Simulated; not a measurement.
How much do the gradients of CaH6S4O16 depend on the method?

Cell: a Materials Project structure (computed, not necessarily an observed phase), atoms as given.

Space group P-1 (No. 2); a = 5.4932, b = 7.8829, c = 8.7621 Å, α = 88.35°, β = 76.63°, γ = 80.25°.

```csv
site,Wyckoff,site symmetry,x,y,z
Ca,1a,-1,0.0000,0.0000,0.0000
H2,2i,1,0.6859,0.4715,0.8002
H4,2i,1,0.2811,0.4747,0.6709
H6,2i,1,0.7211,0.9695,0.6087
S8,2i,1,0.5323,0.1783,0.7646
S10,2i,1,0.9350,0.6623,0.7395
O12,2i,1,0.4968,0.6336,0.2632
O14,2i,1,0.6850,0.0988,0.6006
O16,2i,1,0.7114,0.8823,0.1972
O18,2i,1,0.6852,0.1292,0.8800
O20,2i,1,0.0443,0.7574,0.8382
O22,2i,1,0.2296,0.2415,0.3510
O24,2i,1,0.8523,0.4517,0.3791
O26,2i,1,0.2086,0.4627,0.1477
```

One atom of each set is listed.

First run. Method: Kohn–Sham DFT, PBE, plane waves and PAW, scalar-relativistic, 420 eV cutoff, Γ-centred 4×3×3 k-points, Fermi–Dirac smearing 0.02 eV.

```
site  V_zz (10²¹ V/m²)     η
  Ca              1.23  0.56
  H2              2.28  0.15
  H4              2.24  0.14
  H6              2.76  0.15
  S8              3.26  0.34
 S10              4.02  0.94
 O12             13.70  0.27
 O14             14.98  0.94
 O16             13.18  0.04
 O18             13.35  0.10
 O20             13.09  0.05
 O22             12.95  0.11
 O24             15.10  0.73
 O26             14.95  0.77
```

Second run. The same atoms and settings, except that the functional is r2SCAN and the cutoff is 500 eV.

Question: Given the first result, estimate the second.

Answer: 

| site | V_zz | η | change of V_zz |
| --- | --- | --- | --- |
| Ca | 1.25 | 0.58 | +0.02 |
| H2 | 2.18 | 0.16 | -0.10 |
| H4 | 2.14 | 0.15 | -0.10 |
| H6 | 2.66 | 0.16 | -0.10 |
| S8 | 3.54 | 0.34 | +0.28 |
| S10 | 4.29 | 0.98 | +0.27 |
| O12 | 14.17 | 0.25 | +0.47 |
| O14 | 15.43 | 0.94 | +0.45 |
| O16 | 13.59 | 0.05 | +0.41 |
| O18 | 13.72 | 0.10 | +0.37 |
| O20 | 13.49 | 0.05 | +0.40 |
| O22 | 13.37 | 0.10 | +0.42 |
| O24 | 15.55 | 0.73 | +0.45 |
| O26 | 15.40 | 0.77 | +0.45 |

The largest change of V_zz is on O12, from 13.70 to 14.17. In per cent, |V_zz| changes by +1 on Ca, -5 to -4 on H, +7 to +9 on S, +3 on O (all sites that start above 0.5).

For the first run: The largest force is 0.3 eV/Å, so the atoms aren't at the calculated equilibrium and relaxing them would move these values.
For the second run: The largest force is 0.6 eV/Å, so the atoms aren't at the calculated equilibrium and relaxing them would move these values.

Cost: of two timed runs behind this (inputs of 27 atoms), the shorter needed 50 s of wall time and the longer 1.7 min, on one thread of Intel Xeon Platinum 8375C (Ice Lake). Launch command: `dft run input.yaml --threads 1 --pin off --max-ram 2560MiB --backend cpu --events-out ev --progress --plain --runs-dir out`. The hosts were shared with other jobs. The program was a development build.
